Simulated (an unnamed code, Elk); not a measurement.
Where the states of CaSi₂ lie

```cif
data_structure
_symmetry_space_group_name_H-M 'P-3m1'
_symmetry_Int_Tables_number 164
_cell_length_a 3.8500
_cell_length_b 3.8500
_cell_length_c 5.2000
_cell_angle_alpha 90.000
_cell_angle_beta 90.000
_cell_angle_gamma 120.000
_cell_volume 66.75
loop_
_atom_site_label
_atom_site_type_symbol
_atom_site_symmetry_multiplicity
_atom_site_Wyckoff_symbol
_atom_site_fract_x
_atom_site_fract_y
_atom_site_fract_z
_atom_site_occupancy
Ca1 Ca 1 a 0.00000 0.00000 0.00000 1
Si1 Si 2 d 0.33333 0.66667 0.40000 1
```

The runs use the primitive cell with vectors (3.850, 0.000, 0.000), (-1.925, 3.334, 0.000), (0.000, 0.000, 5.200) Å, to which the k mesh refers.

Symmetry: P-3m1, No. 164, trigonal system. The conventional cell has a = 3.850 Å, b = 3.850 Å, c = 5.200 Å, α = 90.00°, β = 90.00°, γ = 120.00°. Ca (site symmetry -3m) has 6 Si at 3.04 Å as nearest neighbours. Around Si (site symmetry 3m) lie 3 Si at 2.45 Å.

The cell is COD entry 1536814, as deposited and not checked against the literature; nothing was relaxed.

These are results of Elk 11.2.3 with local patches, DFT, PBE, all-electron APW+lo, Dirac cores, scalar-relativistic bands, not measurements.

Sampling and basis: a Γ-centred 10×10×7 k mesh, Fermi–Dirac smearing of 0.0816 eV, R·Kmax = 8 on the mean sphere radius, lmax = 10, no spin polarisation; local orbitals for empty d or f shells were added to the species files; the unnamed code's LAPW agrees with Elk's plain run of this crystal in finding no gap (where the two part, Elk's levels and gaps are left out).

States per eV and cell, averaged over 0.6 eV, from -5.5 to 3.5 eV, with energies (bin centres) from the Fermi level; empty bins are left out. The partial columns, the largest 3 alone, are parts inside the muffin-tin spheres by angular momentum, or the part between the spheres (interstitial), summed over atoms of an element.

| E (eV) | total | interstitial | Ca d | Si p |
| --- | --- | --- | --- | --- |
| -5.3 | 0.47 | 0.25 | 0.00 | 0.05 |
| -4.8 | 0.34 | 0.20 | 0.00 | 0.08 |
| -4.2 | 1.44 | 0.90 | 0.02 | 0.42 |
| -3.6 | 1.63 | 1.00 | 0.04 | 0.47 |
| -3.0 | 1.82 | 1.07 | 0.05 | 0.60 |
| -2.4 | 1.63 | 0.94 | 0.06 | 0.54 |
| -1.9 | 1.84 | 1.08 | 0.10 | 0.56 |
| -1.3 | 1.32 | 0.77 | 0.08 | 0.40 |
| -0.7 | 0.36 | 0.21 | 0.03 | 0.10 |
| -0.1 | 0.18 | 0.10 | 0.02 | 0.03 |
| 0.5 | 1.08 | 0.67 | 0.16 | 0.09 |
| 1.0 | 3.09 | 1.84 | 0.55 | 0.29 |
| 1.6 | 3.66 | 1.98 | 0.89 | 0.39 |
| 2.2 | 3.89 | 1.88 | 1.22 | 0.43 |
| 2.8 | 2.24 | 1.02 | 0.75 | 0.25 |
| 3.3 | 1.89 | 0.74 | 0.80 | 0.20 |

Wall times with 3 atoms in the input: unnamed code, 20 s on one thread of AMD EPYC 9R14 (Zen 4). The hosts were shared with other jobs. The unnamed code was a development build.
